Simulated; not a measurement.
TaSb2: computed properties

Computed with DFT r2SCAN, scalar-relativistic, plane waves, PAW.

Plane waves to 500 eV, a k mesh through Γ of 10×10×6 on the computed 6-atom cell and Gaussian smearing (0.10 eV); no spin polarisation.

The structure is relaxed at this level of theory with its symmetry kept. Whether it is the stable form of this composition wasn't checked.

```xyz
6
Lattice="5.1350 -1.8456 0.0009 5.1350 1.8456 0.0009 -4.2423 0.0000 7.1995" Properties=species:S:1:pos:R:3 pbc="T T T"
Ta    5.2798    0.0000    5.8382
Ta    0.7479    0.0000    1.3630
Sb   -0.7452    0.0000    3.8502
Sb    6.7730    0.0000    3.3510
Sb    3.6899    0.0000    0.7920
Sb    2.3378    0.0000    6.4092
```

Problem. Formation energy from the elements' standard states (uncorrected)?

Solution. -0.180 eV/atom.

Problem. Density of states at the Fermi level?

Solution. 0.55 states/eV per cell.

Problem. Löwdin character within 0.5 eV of the Fermi level?

Solution. Ta 5d 64 %, Sb 5p 29 %.

Problem. Bader charges (e)?

Solution. Ta (2 in the cell) 0.99, Sb (2 in the cell) -0.36, Sb (2 in the cell) -0.63.

Spin-orbit coupling is left out, which matters for the bands of heavy elements.

Cost: 1 run of about 11 core-minutes, on Arm Neoverse V1 (shared hosts).